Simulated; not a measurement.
# Candidates for a gate dielectric

Plane-wave DFT, PBEsol, scalar-relativistic PAW potentials, cutoff 420 eV, no spin-orbit coupling; no spin polarisation. Relaxed crystals; ε∞, Born charges and zone-centre modes by linear response, the static permittivity ε0 as ε∞ plus the sum over polar modes (harmonic, 0 K, means of the diagonal; stability checked at Γ only), gaps on the k mesh. A strong mode gives over 5 % of ε0 − ε∞.

| crystal | k mesh | gap (eV) | ε∞ | largest Born charge (e) | lowest strong polar mode (cm⁻¹) |
| --- | --- | --- | --- | --- | --- |
| CaF₂ (Fm-3m) | 8×8×8 | 7.25 | 2.32 | 2.38 | 249 |
| HfO₂ (P2_1/c) | 6×6×6 | 3.97 | 4.95 | 5.15 | 227 |
| Al₂O₃ (R-3c) | 6×6×6 | 6.03 | 3.28 | 2.97 | 383 |
| CaWO₄ (I4_1/a) | 6×6×6 | 4.09 | 3.93 | 4.60 | 134 |

**Question.** Order these by static permittivity, and say what decides it.

**Answer.** HfO₂ (P2_1/c) 18.2, CaWO₄ (I4_1/a) 11.5, Al₂O₃ (R-3c) 10.4, CaF₂ (Fm-3m) 8.1. The lattice part ε0 − ε∞ is a sum over polar modes of terms that go as (mode charge)²/(Mω² V), with M the moving mass and V the cell volume. Mω² is the mode's spring constant, so weak springs, large Born charges and dense packing raise it. It is largest in HfO₂ (P2_1/c) (13.2), although CaWO₄ (I4_1/a) has the lowest strong polar mode: the modes near it give only 13 % of that crystal's lattice part, and charges and cell volume count as much as frequency.

**Question.** How thick may each film be at an equivalent oxide thickness of 1 nm, and which holds back direct tunnelling best?

**Answer.** A film of permittivity κ = ε0 and thickness t has the capacitance of SiO₂ (κ = 3.9) of thickness t × 3.9/κ, so t = κ/3.9 nm: CaF₂ (Fm-3m) 2.1 nm, HfO₂ (P2_1/c) 4.7 nm, Al₂O₃ (R-3c) 2.7 nm, CaWO₄ (I4_1/a) 2.9 nm. The tunnelling current falls as exp(−2t√(2m*Φ)/ħ), so at fixed capacitance the exponent goes as κ√(m*Φ). Band offsets and tunnelling masses weren't computed; with a barrier in proportion to the gap and equal masses the measure is κ√E_g: HfO₂ (P2_1/c) 36, Al₂O₃ (R-3c) 26, CaWO₄ (I4_1/a) 23, CaF₂ (Fm-3m) 22. By it HfO₂ (P2_1/c) leads, with the highest κ too. In this set gap and permittivity pull against each other, as they tend to among insulators. A real choice also needs offsets of over 1 eV to both bands of the channel, stability against it, and few traps; Kohn–Sham gaps are too small and ε∞ somewhat too large, and films are often amorphous or of another phase.

Cost: about 110 core-minutes for the runs cited, on Arm Neoverse V1, Intel Xeon Platinum 8488C (Sapphire Rapids), Arm Neoverse V2 (shared hosts).